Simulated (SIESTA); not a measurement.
Input of a SIESTA 5.4.2 run:

SiTe2.fdf

```
SystemName                      SiTe2
SystemLabel                     SiTe2
NumberOfSpecies                 2
NumberOfAtoms                   3
%block ChemicalSpeciesLabel
  1  52 Te
  2  14 Si
%endblock ChemicalSpeciesLabel

LatticeConstant                 1.0 Ang
%block LatticeVectors
     3.8004703723     0.0000000000     0.0000000000
    -1.9002351861     3.2913038887     0.0000000000
     0.0000000000     0.0000000000     7.0790864000
%endblock LatticeVectors
AtomicCoordinatesFormat         Fractional
%block AtomicCoordinatesAndAtomicSpecies
     0.6856690000     0.3446050000     0.2295410000  1  Te
     0.3173730000     0.6601390000     0.7723520000  1  Te
     0.0031700000     0.0046700000    -0.0004470000  2  Si
%endblock AtomicCoordinatesAndAtomicSpecies

%block kgrid.MonkhorstPack
    8   0   0  0.0
    0   8   0  0.0
    0   0   4  0.0
%endblock kgrid.MonkhorstPack
XC.Functional                   GGA
XC.Authors                      PBEsol
PAO.BasisSize                   DZP
PAO.EnergyShift                 0.003 Ry
Mesh.Cutoff                     500 Ry
OccupationFunction              FD
ElectronicTemperature           0.05 eV
MaxSCFIterations                120
SCF.MustConverge                false
SCF.Mixer.Method                Pulay
SCF.Mixer.Weight                0.25
SCF.Mixer.History               8
SCF.DM.Tolerance                5.0e-05
SCF.H.Tolerance                 1.0e-03 eV
WriteForces                     true
Charge.Mulliken                 end
%block PAO.Basis
  Te 4
  n=5 0 2
    5.613 0.000
  n=5 1 2
    7.253 0.000
  n=4 2 2
    3.260 0.000
  n=5 2 1
    7.253
%endblock PAO.Basis
```

Potentials or basis: PseudoDojo 0.4 standard (PBEsol files), DZP (energy shift 0.003 Ry; two zetas on semicore shells).

Launch:

```console
$ siesta < SiTe2.fdf > SiTe2.out 2>&1
```

Task: What does it give for the band gap on the k mesh?

Result: None (metal or under the smearing width).

Task: Estimate the largest force.

Result: 0.317 eV/Å.

Task: What does it give for the pressure?

Result: -0.8 GPa.

Forces in eV/Å, atoms in the order of the input:
```
Te  -0.164 -0.082  0.136
Te   0.178  0.122 -0.232
Si  -0.013 -0.041  0.095
```

Caveat: the basis of atomic orbitals isn't converged, which shifts pressures, moduli and gaps. The run has no spin-orbit coupling, so splittings on Te are missing.

Time and hardware: the PBEsol single point behind this (3 atoms in its input) took 29 s of wall time on one thread of Arm Neoverse V2. The host was shared with other jobs.
